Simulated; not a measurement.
Li: competing structures

All numbers below come from DFT PBEsol, scalar-relativistic, plane waves, PAW. All cells share a 420 eV cutoff and Γ-centred k meshes spaced at most 0.3 Å⁻¹ (0.19 for metals, 2π included).

Temperature and zero-point effects are left out. The comparison covers the computed candidates alone. The k mesh leaves about 4 meV/atom of noise in metals. No run is spin-polarised.

| # | started from | space group | atoms | V (Å³/atom) | ΔE (meV/atom) | gap on mesh (eV) | rattle test |
| --- | --- | --- | --- | --- | --- | --- | --- |
| 1 | database cell | Fm-3m (No. 225) | 1 | 20.2 | 0 | 0.00 | returns |
| 2 | database cell | R-3m (No. 166) | 3 | 20.2 | 1 | 0.00 | - |
| 3 | database cell | P6_3/mmc (No. 194) | 4 | 20.2 | 1 | 0.00 | - |
| 4 | database cell | P6_3/mmc (No. 194) | 2 | 20.2 | 2 | 0.00 | returns |
| 5 | database cell | Im-3m (No. 229) | 1 | 20.2 | 3 | 0.00 | - |
| 6 | a rattled cell | I4/mmm (No. 139) | 1 | 20.2 | 3 | 0.00 | - |
| 7 | omega type | P6/mmm (No. 191) | 3 | 20.2 | 15 | 0.00 | - |
| 8 | beta-tungsten (A15) type | Pm-3n (No. 223) | 8 | 20.2 | 19 | 0.00 | - |
| 9 | alpha-gallium type, changed | Fmmm (No. 69) | 2 | 20.3 | 40 | 0.00 | - |
| 10 | database cell | Pmma (No. 51) | 6 | 20.3 | 45 | 0.00 | - |
| 11 | simple hexagonal type | P6/mmm (No. 191) | 1 | 20.3 | 69 | 0.00 | falls lower |
| 12 | beta-tin type | I4_1/amd (No. 141) | 2 | 20.3 | 76 | 0.00 | - |
| 13 | simple cubic type | Pm-3m (No. 221) | 1 | 20.3 | 122 | 0.00 | - |
| 14 | alpha-boron type, changed | R-3m (No. 166) | 12 | 24.0 | 209 | 0.00 | - |
| 15 | diamond type | Fd-3m (No. 227) | 2 | 25.3 | 520 | 0.00 | - |

The first two are tied within the noise. The first: Space group Fm-3m (No. 225), cubic, a = 4.321 Å. Li is coordinated by 12 Li at 3.06 Å.

```xyz
1
Lattice="0.0000 2.1607 2.1607 2.1607 0.0000 2.1607 2.1607 2.1607 0.0000" Properties=species:S:1:pos:R:3 pbc="T T T"
Li    0.0000    0.0000    0.0000
```

The second: Space group R-3m (No. 166), trigonal, a = 3.052 Å, c = 22.512 Å. Around Li on Wyckoff site a (1 atom of the primitive cell) lie 12 Li at 3.05–3.06 Å; Li on Wyckoff site c (2 atoms of the primitive cell) has 12 Li at 3.05–3.06 Å.

Cost: 28 of the runs behind this (PBEsol cell relaxation) took 2.2 s to 4.6 min of wall time each (median 19 s), on 1 to 4 threads of various AMD EPYC, Arm Neoverse and Intel Xeon processors (where recorded). Some hosts were shared, so the times are rough. The program was a development build.
